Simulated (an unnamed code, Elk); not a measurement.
## unnamed-code LAPW against Elk on Mo

```
CELL_PARAMETERS angstrom
0.00000 2.01500 2.01500
2.01500 0.00000 2.01500
2.01500 2.01500 0.00000
ATOMIC_POSITIONS crystal
Mo 0.00000 0.00000 0.00000
```

The geometry is COD entry 1534907, unchecked; take it as a test cell.

All numbers are computed: DFT, PBE, all-electron LAPW, scalar-relativistic (unnamed code); DFT, PBE, all-electron APW+lo, Dirac cores, scalar-relativistic bands (Elk 11.2.3 with local patches).

For LAPW: a Γ-centred 17×17×17 k mesh, Fermi–Dirac smearing of 0.08 eV, basis error target 0.5 meV/atom, no spin polarisation. Elk uses a Γ-centred 14×14×14 k mesh, Fermi–Dirac smearing of 0.0816 eV, R·Kmax = 8 on the mean sphere radius, lmax = 10.

Levels are in eV from the Fermi level of each run, named by the unnamed code's filling and matched by band index.

| quantity | unnamed code | Elk | difference |
| --- | --- | --- | --- |
| third level below zero at L (0.500, 0.500, 0.500) | -4.497 | -4.520 | -0.023 |
| highest filled level at L (0.500, 0.500, 0.500) | -0.857 | -0.876 | -0.019 |
| lowest empty level at L (0.500, 0.500, 0.500) | 1.473 | 1.455 | -0.018 |
| highest filled level at X (0.500, 0.000, 0.500) | -4.146 | -4.165 | -0.019 |
| lowest empty level at X (0.500, 0.000, 0.500) | 3.864 | 3.853 | -0.011 |
| third empty level at X (0.500, 0.000, 0.500) | 4.469 | 4.460 | -0.009 |
| third level below zero at Γ (0.000, 0.000, 0.000) | -0.682 | -0.698 | -0.016 |
| lowest empty level at Γ (0.000, 0.000, 0.000) | 1.911 | 1.907 | -0.004 |

Question: How closely do the listed levels (all under 8 eV) agree, and where least?

Answer: On average within 15 meV; the largest difference is 23 meV, for the third level below zero at L (0.500, 0.500, 0.500). Mesh, smearing or basis can differ between the runs, so the differences give a measure of numerical error and don't rank the programs.

Wall times: unnamed code, 31 s, on one thread (processor not recorded). The unnamed code was a development build.
